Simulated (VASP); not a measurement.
# GaSe (R3m) in VASP: notebook, part 2 of 2

VASP 6.6.1.

## (3) Single point, PBEsol

Input file run.py:

```python
from ase.calculators.vasp import Vasp
from ase.dft.bandgap import bandgap
from ase.io import read

atoms = read('GaSe.cif')
calc = Vasp(
    directory='calc',
    xc='pbesol',
    pp='PBE',
    setups='minimal',
    prec='Accurate',
    encut=500,
    ediff=1e-07,
    ismear=0,
    sigma=0.1,
    lreal=False,
    lasph=True,
    nelm=60,
    algo='Normal',
    isif=2,
    lwave=False,
    lcharg=False,
    kpts=[8, 8, 8],
    gamma=True,
    nbands=17,
)
atoms.calc = calc

print('energy (eV):', atoms.get_potential_energy())
print('free energy (eV):', atoms.get_potential_energy(force_consistent=True))
print('forces (eV/A):')
print(atoms.get_forces())
print('stress (eV/A^3, Voigt):', atoms.get_stress())
print('Fermi level (eV):', calc.get_fermi_level())
gap, top, bottom = bandgap(calc)
print('band gap (eV):', gap, 'from (spin, k, band)', top, 'to', bottom)
```

Input file GaSe.cif:

```cif
data_GaSe
_cell_length_a 8.97328950
_cell_length_b 8.97328950
_cell_length_c 8.97328950
_cell_angle_alpha 24.27996492
_cell_angle_beta 24.27996492
_cell_angle_gamma 24.27996492
_space_group_name_H-M_alt 'P1'
_space_group_name_Hall 'P 1'
_space_group_IT_number 1
loop_
_space_group_symop_operation_xyz
'x,y,z'
loop_
_atom_site_label
_atom_site_type_symbol
_atom_site_symmetry_multiplicity
_atom_site_Wyckoff_symbol
_atom_site_fract_x
_atom_site_fract_y
_atom_site_fract_z
_atom_site_occupancy
Se1 Se 1 a 0.5759746700 0.5759746700 0.5759746700 1
Se2 Se 1 a 0.7576723700 0.7576723700 0.7576723700 1
Ga1 Ga 1 a 0.9535395200 0.9535395200 0.9535395200 1
Ga2 Ga 1 a 0.0468134400 0.0468134400 0.0468134400 1
```

Potentials or basis: VASP PAW PBE potentials, release 64 (Se, Ga).

Launch:

```sh
> python run.py
```

The log of the run:

```text
energy (eV): -16.61777845
free energy (eV): -16.61777845
forces (eV/A):
[[-0.15072568 -0.03242282 -0.01929692]
 [ 0.15854895  0.03410569  0.02029851]
 [ 0.11761177  0.02529964  0.01505746]
 [-0.12543504 -0.02698251 -0.01605904]]
stress (eV/A^3, Voigt): [-2.20556411e-03  8.62528576e-04  9.58657722e-04 -8.85948891e-05
 -4.11855779e-04 -6.92002801e-04]
Fermi level (eV): 1.64081763
band gap (eV): 1.2728000000000002 from (spin, k, band) (0, np.int64(64), np.int64(8)) to (0, np.int64(64), np.int64(9))
```

OUTCAR:

```text
ENCUT = 500.000000
   EDIFF = 1.00e-07
   GGA = PS
   PREC = Accurate
   ISIF = 2
   ISMEAR = 0
   NELM = 60
   LASPH = .TRUE.
   LREAL = .FALSE.

 ion  position               nearest neighbor table
   1  0.576  0.576  0.576-   3 2.47   3 2.47   3 2.47
   2  0.758  0.758  0.758-   4 2.47   4 2.47   4 2.47
   3  0.954  0.954  0.954-   4 2.44   1 2.47   1 2.47   1 2.47
   4  0.047  0.047  0.047-   3 2.44   2 2.47   2 2.47   2 2.47

  LATTYP: Found a trigonal (rhomboedric) cell.
 ALAT       =     8.9732895000
 COS(alpha) =     0.9115471185

  Lattice vectors:

 A1 = (   8.9732895000,   0.0000000000,   0.0000000000)
 A2 = (   8.1795761870,   3.6897774801,   0.0000000000)
 A3 = (   8.1795761870,   1.7595203368,   3.2432308022)

Analysis of symmetry for initial positions (statically):
=====================================================================
 Subroutine PRICEL returns:
 Original cell was already a primitive cell.

 Routine SETGRP: Setting up the symmetry group for a
 trigonal (rhombohedral) supercell.

 Subroutine GETGRP returns: Found  6 space group operations
 (whereof  6 operations were pure point group operations)
 out of a pool of 12 trial point group operations.

The static configuration has the point symmetry C_3v.

Analysis of symmetry for dynamics (positions and initial velocities):
=====================================================================
 Subroutine PRICEL returns:
 Original cell was already a primitive cell.

 Routine SETGRP: Setting up the symmetry group for a
 trigonal (rhombohedral) supercell.

 Subroutine GETGRP returns: Found  6 space group operations
 (whereof  6 operations were pure point group operations)
 out of a pool of 12 trial point group operations.

The dynamic configuration has the point symmetry C_3v.

 Subroutine INISYM returns: Found  6 space group operations
 (whereof  6 operations are pure point group operations),
 and found     1 'primitive' translations

----------------------------------------------------------------------------------------

                                     Primitive cell

  volume of cell :     107.3816

  direct lattice vectors                    reciprocal lattice vectors
     8.973289500  0.000000000  0.000000000     0.111441852 -0.247046637 -0.147033488
     8.179576187  3.689777480  0.000000000     0.000000000  0.271019053 -0.147033488
     8.179576187  1.759520337  3.243230802     0.000000000  0.000000000  0.308334516

  length of vectors
     8.973289500  8.973289500  8.973289500     0.308334516  0.308334516  0.308334516

  position of ions in fractional coordinates (direct lattice)
[... 83 lines left out ...]
   EDIFF  = 0.1E-06   stopping-criterion for ELM
   LREAL  =      F    real-space projection
   EDIFFG = 0.1E-05   stopping-criterion for IOM
   NSW    =      0    number of steps for IOM
   IBRION =     -1    ionic relax: 0-MD 1-quasi-New 2-CG
   NFREE  =      0    steps in history (QN), initial steepest desc. (CG)
   ISIF   =      2    stress and relaxation
   ISYM   =      2    0-nonsym 1-usesym 2-fastsym
   POTIM  = 0.5000    time-step for ionic-motion
   TEBEG  =    0.0;   TEEND  =   0.0 temperature during run
   PSTRESS=    0.0 pullay stress
   NELECT =      18.0000    total number of electrons
   NUPDOWN=      -1.0000    fix difference up-down
   EMIN   =  10.00;   EMAX   =-10.00  energy-range for DOS
   EFERMI =   0.00;   METHOD = LEGACY
   ISMEAR =     0;   SIGMA  =   0.10  broadening in eV -4-tet -1-fermi 0-gaus
   EFERMI_NEDOS =   21; number of points for ismear=-14 and -15
   IALGO  =     38    algorithm
   IMIX   =      4    mixing-type and parameters
     AMIX     =   0.40;   BMIX     =  1.00
     AMIX_MAG =   1.60;   BMIX_MAG =  1.00
  volume/ion in A,a.u.               =      26.85       181.16
  Fermi-wavevector in a.u.,A,eV,Ry     =   0.902656  1.705773 11.085870  0.814788
  Thomas-Fermi vector in A             =   2.025886
   LORBIT       =      0    0 simple, 1 ext, 2 COOP (PROOUT), +10 PAW based schemes
   GGA     = PS    functional components
   LHFCALC =     F    Hartree Fock is set to
   AEXX    =    0.0000 exact exchange contribution
   IVDW    =     0    specifies the selected vdW correction
   LEPSILON=     F    determine dielectric tensor
   LRPA    =     F    only Hartree local field effects (RPA)
 non-spin polarized calculation
 Gauss-broadening in eV      SIGMA  =   0.10
  energy-cutoff  :      500.00
  volume of cell :      107.38
 maximum number of plane-waves:      2744
 NGX is ok and might be reduce to    70
   NGX = 33   NGY = 33   NGZ = 33

 number of electron      18.0000000 magnetization

 Free energy of the ion-electron system (eV)
  ---------------------------------------------------
  ext. energy  EPLUGINS =         0.00000000
  ---------------------------------------------------
  free energy    TOTEN  =       -16.61777845 eV

  energy without entropy =      -16.61777845  energy(sigma->0) =      -16.61777845

 E-fermi :   1.6408     XC(G=0):  -8.5065

 val. band max:        1.1995056501   @ k =   0.5000   0.5000   0.5000
 cond. band min:       2.4722821561   @ k =   0.5000   0.5000   0.5000
 fundamental gap:      1.2727765059
 Fermi energy:         1.6408176350

 k-point     1 :       0.0000    0.0000    0.0000
  band No.  band energies     occupation
      1     -12.6181      2.00000
      2     -12.4119      2.00000
      3      -5.3448      2.00000
      4      -2.3130      2.00000
      5       0.1537      2.00000
      6       0.1537      2.00000
[... 457 lines left out ...]
      4      -3.3511      2.00000
      5      -2.3026      2.00000
      6      -1.2835      2.00000
[... 9 lines left out ...]
     16       8.2825      0.00000
     17       8.8782      0.00000

 [... further k-points ...]
[... 5 lines left out ...]
  --------------------------------------------------------------------------------------
  -------------------------------------------------------------------------------------
  Total        0.2368368     -0.0926196     -0.1029421      0.0743083      0.0095135      0.0442257
  in kB        3.5337033     -1.3819231     -1.5359390      1.1087107      0.1419447      0.6598657
  external PRESSURE =       0.2052804 kB  Pullay stress =       0.0000000 kB

 VOLUME and BASIS-vectors are now :
 -----------------------------------------------------------------------------
  energy-cutoff  :      500.00
  volume of cell :      107.38
      direct lattice vectors                 reciprocal lattice vectors
     8.973289500  0.000000000  0.000000000     0.111441852 -0.247046637 -0.147033488
     8.179576187  3.689777480  0.000000000     0.000000000  0.271019053 -0.147033488
     8.179576187  1.759520337  3.243230802     0.000000000  0.000000000  0.308334516

 POSITION                                       TOTAL-FORCE (eV/Angst)
 -----------------------------------------------------------------------------------
     14.59084      3.13866      1.86802        -0.150726     -0.032423     -0.019297
     19.19369      4.12878      2.45731         0.158549      0.034106      0.020299
     24.15548      5.19612      3.09255         0.117612      0.025300      0.015057
      1.18590      0.25510      0.15183        -0.125435     -0.026983     -0.016059
 -----------------------------------------------------------------------------------
    total drift:                                0.000141      0.000030      0.000018

  FREE ENERGIE OF THE ION-ELECTRON SYSTEM (eV)
  ---------------------------------------------------
  free  energy   TOTEN  =       -16.6177784500 eV

  energy  without entropy=      -16.6177784500  energy(sigma->0) =      -16.61777845
```

INCAR:

```text
ENCUT = 500.000000
SIGMA = 0.100000
EDIFF = 1.00e-07
ALGO = Normal
GGA = PS
PREC = Accurate
ISIF = 2
ISMEAR = 0
NBANDS = 17
NELM = 60
LASPH = .TRUE.
LCHARG = .FALSE.
LWAVE = .FALSE.
LREAL = .FALSE.
```

Run time: 7.2 min. Hardware: 1 thread of Intel Xeon Platinum 8559C (Emerald Rapids), shared host; peak memory 0.7 GiB.

Results:

```yaml
Free_energy: -16.6178 eV
Pressure: 0.0 GPa
Largest_force: 0.163 eV/Å
Band_gap_on_the_k_mesh: 1.27 eV, direct
```

Forces on the atoms (eV/Å):
```
Se  -0.151 -0.032 -0.019
Se   0.159  0.034  0.020
Ga   0.118  0.025  0.015
Ga  -0.125 -0.027 -0.016
```

Caveat: the PAW data sets were made with another functional, which shifts forces and pressure a little. A k mesh can miss the band edges.
